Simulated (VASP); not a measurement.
Input of a VASP 6.6.1 run:

File INCAR:

```
SYSTEM = TaRu
PREC = Accurate
ENCUT = 520
EDIFF = 1E-7
ISMEAR = -5
SIGMA = 0.05
LREAL = .FALSE.
LASPH = .TRUE.
NELM = 60
ALGO = Normal
ISIF = 2
LWAVE = .FALSE.
LCHARG = .FALSE.
METAGGA = RTPSS
LMIXTAU = .TRUE.
```

Contents of KPOINTS:

```
Automatic mesh
0
G
  9 9 8
  0 0 0
```

Contents of POSCAR:

```
TaRu
1.0
    3.0530000000      0.0000000000      0.0000000000
    0.0000000000      3.0530000000      0.0000000000
    0.0000000000      0.0000000000      3.3890000000
Ta Ru
1 1
Cartesian
    1.5425679390      1.5103160470      1.6924767670
    0.0024881950      0.0124745580     -0.0074354660
```

Potentials or basis: VASP PAW PBE potentials, release 64 (Ta_pv, Ru_pv).

Command:

```console
$ cat potpaw_PBE.64/Ta_pv/POTCAR potpaw_PBE.64/Ru_pv/POTCAR > POTCAR
$ mpirun -np 1 vasp_std > vasp.out
```

(1) What does it give for the band gap on the k mesh?

(2) Estimate the largest force.

(3) What does it give for the pressure?

Results:

(1) none (metal or under the smearing width).

(2) 0.177 eV/Å.

(3) -3.1 GPa.

Caveat: the PAW data sets were made with another functional, which shifts forces and pressure a little; tetrahedron occupations give inexact forces and stress in metals.

Run time: the revTPSS single point behind this (2 atoms in its input) needed 6.1 min of wall time on one MPI rank of Intel Xeon Platinum 8488C (Sapphire Rapids). The host was shared, so the time is rough.
